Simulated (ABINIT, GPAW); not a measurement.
This is a calculation of Cu3Pt for GPAW 26.7.0 (ASE script). Atoms were shifted at random by some hundredths of an Å from the given cell, which wasn't relaxed again for these runs. 

run.py

```python
from ase import Atoms
from ase.dft.bandgap import bandgap
from ase.io import write
from ase.units import GPa
from gpaw import GPAW, PW, setup_paths

setup_paths.insert(0, '.')

atoms = Atoms(['Pt', 'Cu', 'Cu', 'Cu'],
              cell=[[3.71, 0.0, 0.0],
                    [0.0, 3.71, 0.0],
                    [0.0, 0.0, 3.71]],
              scaled_positions=[[0.008713, -0.006233, -0.007631],
                                [0.503091, 0.504309, 0.005505],
                                [0.487351, 0.005967, 0.503761],
                                [0.010867, 0.504933, 0.524035]],
              pbc=True)

calc = GPAW(mode=PW(600),
            xc='PBEsol',
            kpts={'size': (7, 7, 7), 'gamma': True},
            occupations={'name': 'fermi-dirac', 'width': 0.05},
            nbands=45,
            convergence={'density': 1e-05, 'energy': 1e-05},
            maxiter=150,
            txt='gpaw.txt')
atoms.calc = calc
energy = atoms.get_potential_energy()
forces = atoms.get_forces()
stress = atoms.get_stress()
calc.write('gs.gpw')
write('result.traj', atoms)
print(f'Energy: {energy:.6f} eV')
print('Forces (eV/A):')
print(forces.round(4))
print('Stress (GPa):', (stress / GPa).round(3))
print('Fermi level:', round(calc.get_fermi_level(), 4), 'eV')
print(f'Gap: {bandgap(calc)[0]:.4f} eV, direct: {bandgap(calc, direct=True)[0]:.4f} eV')
```

Potentials or basis: PAW data sets generated in the run's folder for this functional, pw.

Launch:

```bash
$ gpaw-setup -f PBEsol Cu Pt
$ OMP_NUM_THREADS=1 python run.py
```

Task: Translate it to ABINIT 10.8.3 (patched build). Potentials or basis there: PseudoDojo NC SR PBEsol v0.4.1 standard, cutoff 1252 eV.

Result: As run (cutoffs and basis follow the program's own potentials, and thresholds, step limits or extra output files can differ):

File run.abi:

```
pp_dirpath "./"
pseudos "Pt.upf, Cu.upf"

acell 3*1.0
rprim
     7.0108839224     0.0000000000     0.0000000000
     0.0000000000     7.0108839224     0.0000000000
     0.0000000000     0.0000000000     7.0108839224
ntypat 2
znucl 78 29
natom 4
typat 1 2 2 2
xred
     0.0087130000    -0.0062330000    -0.0076310000
     0.5030910000     0.5043090000     0.0055050000
     0.4873510000     0.0059670000     0.5037610000
     0.0108670000     0.5049330000     0.5240350000
chkprim 0
chksymtnons 0
tolsym 1.0e-6

ecut 46.0

kptopt 1
ngkpt 7 7 7
nshiftk 1
shiftk 0.0 0.0 0.0

ixc -116133

nband 45
occopt 3
tsmear 0.05 eV

nstep 100
tolvrs 1.0e-10

iomode 3
prtwf 0
prtden 0
prteig 0
prtebands 0
enunit 2
```

Potentials or basis: PseudoDojo NC SR PBEsol v0.4.1 standard.

Run with:

```bash
$ abinit run.abi > log 2>&1
```

Both were run:

|  | GPAW | ABINIT |
| --- | --- | --- |
| Pressure | -3.5 GPa | -5.3 GPa |
| Largest force | 1.121 eV/Å | 1.102 eV/Å |

The potentials hold 49 and 75 valence electrons a cell.

Pressure is positive in compression.

Wall-clock times with 4 atoms in the input: PBEsol single point in GPAW, 3.2 min on one thread of Intel Xeon Platinum 8488C (Sapphire Rapids). Each time covers all that its run computed. The hosts were shared with other jobs, which can slow a run.
